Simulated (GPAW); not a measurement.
A run of GPAW 26.7.0:

File run.py:

```python
from ase.calculators.mixing import SumCalculator
from ase.dft.bandgap import bandgap
from ase.io import read, write
from ase.units import GPa
from dftd4.ase import DFTD4
from gpaw import GPAW, PW

atoms = read('POSCAR')

calc = GPAW(mode=PW(800),
            xc='PBE',
            kpts={'size': (8, 8, 8), 'gamma': True},
            occupations={'name': 'fermi-dirac', 'width': 0.1},
            nbands=16,
            convergence={'density': 1e-05, 'energy': 1e-05},
            maxiter=150,
            txt='gpaw.txt')
atoms.calc = SumCalculator([calc, DFTD4(method='pbe')])
energy = atoms.get_potential_energy()
forces = atoms.get_forces()
stress = atoms.get_stress()
calc.write('gs.gpw')
write('result.traj', atoms)
print(f'Energy: {energy:.6f} eV')
print('Forces (eV/A):')
print(forces.round(4))
print('Stress (GPa):', (stress / GPa).round(3))
print('Fermi level:', round(calc.get_fermi_level(), 4), 'eV')
print(f'Gap: {bandgap(calc)[0]:.4f} eV, direct: {bandgap(calc, direct=True)[0]:.4f} eV')

path = atoms.cell.bandpath('GXWKGLUWLK,UX', npoints=80, eps=1e-4)
bs_calc = calc.fixed_density(kpts=path, symmetry='off', nbands=28,
                             convergence={'bands': 'CBM+6.0', 'eigenstates': 1e-6}, txt='bands.txt')
bs = bs_calc.band_structure()
bs.write('bs.json')
print(f'Gap on the path: {bandgap(bs_calc)[0]:.4f} eV')
```

The input POSCAR:

```
MgSe
1.0
    0.0000000000      2.9689276950      2.9689276950
    2.9689276950      0.0000000000      2.9689276950
    2.9689276950      2.9689276950      0.0000000000
Se Mg
1 1
Direct
    0.2500000000      0.2500000000      0.2500000000
    0.0000000000      0.0000000000      0.0000000000
```

Potentials or basis: GPAW PAW data sets (gpaw-data 1.2.1), pw.

Launch:

```console
$ OMP_NUM_THREADS=1 python run.py
```

Hardware: 1 thread of Arm Neoverse V2, on a shared host.

Q: Estimate the wall time of this run.

A: Run time: 69 s on 1 thread of Arm Neoverse V2, on a shared host, peak memory 0.35 GiB. Counts: scf iterations 15, plane waves 2733, bands 16, k points 29.
